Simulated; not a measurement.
# ZrNi: the effect of dispersion

ZrNi:

```
Zr Ni
1.0
     1.63400   -4.96850    0.00000
     1.63400    4.96850    0.00000
     0.00000    0.00000    4.10100
Zr Ni
2 2
Direct
  0.36090 0.63910 0.75000
  0.63910 0.36090 0.25000
  0.08170 0.91830 0.75000
  0.91830 0.08170 0.25000
```

Alike in all runs:

| Property | Result |
| --- | --- |
| Program | unnamed code |
| Task | relaxation of cell and atoms |
| Functional | PBEsol |
| Potentials or basis | built-in PAW |
| Cutoff | 420 eV |
| Density cutoff | 1680 eV |
| k mesh | 9 × 9 × 7 |
| Occupations | fermi-dirac, width 0.05 eV |
| Spin | collinear spin, ferromagnetic start |
| Starting moments | [0.0, 0.0, 1.0, 1.0] μB |

Each run relaxes the cell or the atoms first.

**Question.** One run gave: relaxed volume 15.99 Å³/atom; relaxed volume 15.99 Å³/atom. Which dispersion did it use?
A. D4
B. none
C. D3(BJ)
D. D3(BJ)-ATM

**Answer.** A.

```csv
dispersion,relaxed volume (Å³/atom),relaxed volume (Å³/atom)
none,16.16,16.16
D3(BJ),15.60,15.60
D3(BJ)-ATM,15.71,15.71
D4,15.99,15.99
```

Caveats: the plane-wave basis is chosen anew once the cell has moved, so the energies of steps on either side of that aren't comparable; the PAW data sets come from PBE, with cores solved anew for the run's functional, which leaves a small shift of forces and pressure; pairwise dispersion overbinds metals, which lowers pressure and volume (some runs).

Not every run made on this cell is shown here.

Run times: 4 timed runs behind this (inputs of 4 atoms) needed 3.4 to 3.8 min of wall time each, on one thread of Intel Xeon at 2.3 GHz. Of these: PBEsol+D3(BJ) cell relaxation, 3.4 min; PBEsol+D4 cell relaxation, 3.5 min; PBEsol cell relaxation, 3.6 min. Each time covers all that its run computed. The hosts were shared with other jobs. The program was a development build.
